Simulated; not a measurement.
## NiS: changing the pressure

The cell as given:

```
Ni S
1.0
     3.42500    0.00000    0.00000
    -1.71250    2.96614    0.00000
     0.00000    0.00000    5.34000
Ni S
2 2
Direct
  0.00000 0.00000 0.50000
  0.00000 0.00000 0.00000
  0.66667 0.33333 0.75000
  0.33333 0.66667 0.25000
```

Kept alike: task relaxation of cell and atoms; functional PBEsol; k mesh 9 × 9 × 5; occupations fermi-dirac, width 0.05 eV; collinear spin, ferromagnetic start. Program: an electronic-structure code, all-electron LAPW, scalar-relativistic. The mesh is that of the run's cell of 4 atoms. No spin-orbit coupling.

| pressure, P (GPa) | volume (Å³/atom) | first edge of the run's cell (Å) | third edge of the run's cell (Å) |
| --- | --- | --- | --- |
| 0 | 12.749 | 3.404 | 5.083 |
| 5 | 12.377 | 3.370 | 5.033 |
| 10 | 12.063 | 3.342 | 4.989 |
| 20 | 11.540 | 3.293 | 4.915 |

The relaxations keep at least the cell's symmetry (P6_3/mmc). Runs of this series that gave no sound value for these columns are left out. The runs follow the start's structure, whether or not it is the stable one at these pressures. P is the pressure aimed at, which the runs meet within some hundredths to tenths of a GPa. The moments vanished: the runs ended non-magnetic.

Q: What does the pressure change here?

A: The volume falls from 12.749 to 11.540 Å³/atom between 0 and 20 GPa. The volume falls ever more slowly, since the solid stiffens under load. At the pressures aimed at, which the runs meet within some tenths of a GPa, the step from 0 to 5 GPa gives a mean bulk modulus near 169 GPa, the last step 226 GPa. The first edge of the run's cell falls from 3.404 to 3.293 Å between 0 and 20 GPa. The third edge of the run's cell falls from 5.083 to 4.915 Å between 0 and 20 GPa.

Timing: 4 timed runs behind this (PBEsol cell relaxation; inputs of 4 atoms) took 30 to 36 s of wall time each, on 4 threads of Intel Xeon 6975P-C (Granite Rapids). Launch command: `dft run input.yaml --threads 4 --pin off --max-ram 12288MiB --backend cpu --events-out ev --progress --plain --runs-dir out`. The hosts were shared with other jobs. The program was a development build.
